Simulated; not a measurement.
**AlP: ab initio molecular dynamics**

All numbers below come from an electronic-structure code, DFT PBE, scalar-relativistic, plane waves, PAW. Settings: plane waves to 420 eV, k-mesh 2×2×2 (shifted by 0.5, 0.5, 0.5 steps), Fermi–Dirac smearing 0.22 eV. The mesh is coarse. No spin polarisation.

16 atoms, starting at 1.10 times the perfect crystal's volume (space group F-43m, the cell as given, not relaxed at this level); Langevin thermostat and barostat at 2600 K (friction 0.05 fs⁻¹), target pressure 0 GPa; 30 steps of 12 fs. The run is short and not equilibrated. The steps keep the starting cell's plane waves. The time step is too long for these atoms, so the motion is inaccurate.

First frame:

```
Al P
1.0
     5.62696    0.00000    5.62696
     5.62696    5.62696    0.00000
     0.00000    5.62696    5.62696
Al P
8 8
Direct
  0.00000 0.00000 0.00000
  0.00000 0.50000 0.00000
  0.50000 0.00000 0.00000
  0.50000 0.50000 0.00000
  0.00000 0.00000 0.50000
  0.00000 0.50000 0.50000
  0.50000 0.00000 0.50000
  0.50000 0.50000 0.50000
  0.37500 0.37500 0.37500
  0.37500 0.87500 0.37500
  0.87500 0.37500 0.37500
  0.87500 0.87500 0.37500
  0.37500 0.37500 0.87500
  0.37500 0.87500 0.87500
  0.87500 0.37500 0.87500
  0.87500 0.87500 0.87500
```

```
Mean temperature over the second half                                                                                                                                                                                                                     : 2391 K
Mean pressure over the second half (kinetic part included)                                                                                                                                                                                                : -0.4 GPa
Mean potential energy above the perfect crystal (as given, at volume ratio 1; besides heat the difference comes from the volume, 10 % larger, and the crystal's own pressure of 2.7 GPa; its own run had another smearing, without effect beside its gap) : 498 meV/atom
Mean volume over the second half                                                                                                                                                                                                                          : 22.14 Å³/atom
Mean-square drift of Al from first to last step (mean shift of all atoms removed)                                                                                                                                                                         : 0.19 Å²
Mean-square drift of P from first to last step (mean shift of all atoms removed)                                                                                                                                                                          : 0.23 Å²
```

Pair distribution functions g(r), second half of the run, up to half the cell's height:

| r (Å) | Al-Al | Al-P | P-P |
| --- | --- | --- | --- |
| 1.95 | 0.0 | 0.0 | 0.0 |
| 2.05 | 0.0 | 1.0 | 0.0 |
| 2.15 | 0.0 | 1.8 | 0.0 |
| 2.25 | 0.0 | 2.9 | 0.0 |
| 2.35 | 0.0 | 4.6 | 0.0 |
| 2.45 | 0.0 | 4.3 | 0.0 |
| 2.55 | 0.0 | 3.7 | 0.0 |
| 2.65 | 0.0 | 2.0 | 0.0 |
| 2.75 | 0.0 | 0.9 | 0.0 |
| 2.85 | 0.1 | 0.4 | 0.0 |
| 2.95 | 0.2 | 0.3 | 0.0 |
| 3.05 | 0.1 | 0.3 | 0.0 |
| 3.15 | 0.4 | 0.2 | 0.1 |

Along the run (potential energy from its first value; pressure with the kinetic part):

```csv
t (fs),T (K),ΔE_pot (meV/atom),P (GPa)
0.0,2438,0.0,-3.1
12.0,1674,125.9,-2.0
24.0,1610,188.1,-1.6
36.0,1900,171.9,-2.8
48.0,2343,193.5,-3.2
60.0,2779,256.6,-1.6
72.0,2854,260.5,-0.4
84.0,3572,267.9,0.3
96.0,2926,257.9,-0.6
108.0,2285,285.4,-1.0
120.0,2268,332.1,-0.3
132.0,1594,305.9,-1.9
144.0,2361,309.3,-2.1
156.0,1422,345.0,-2.2
168.0,1837,363.3,-1.5
180.0,1923,440.0,0.2
192.0,2480,500.2,1.5
204.0,2117,497.8,1.3
216.0,2670,469.2,0.4
228.0,2716,451.1,-0.5
240.0,2355,450.1,-1.6
252.0,2318,477.8,-1.6
264.0,1704,526.6,-1.6
276.0,1829,522.7,-2.3
288.0,2024,517.9,-2.7
300.0,2296,525.1,-1.6
312.0,2407,518.9,-0.1
324.0,3401,419.0,-0.7
336.0,3203,455.4,0.6
348.0,2483,507.0,1.9
360.0,2324,441.7,0.2
```

Wall times with 16 atoms in the input: PBE single point, 3.2 s; PBE dynamics run, 1.7 min. They ran on 4 threads (processor not recorded). Launch command: `dft run input.yaml --threads 4 --pin off --max-ram 5120MiB --backend cpu --events-out ev --progress --plain --runs-dir out`. The times give a sense of scale, and aren't a controlled comparison. The program was a development build.
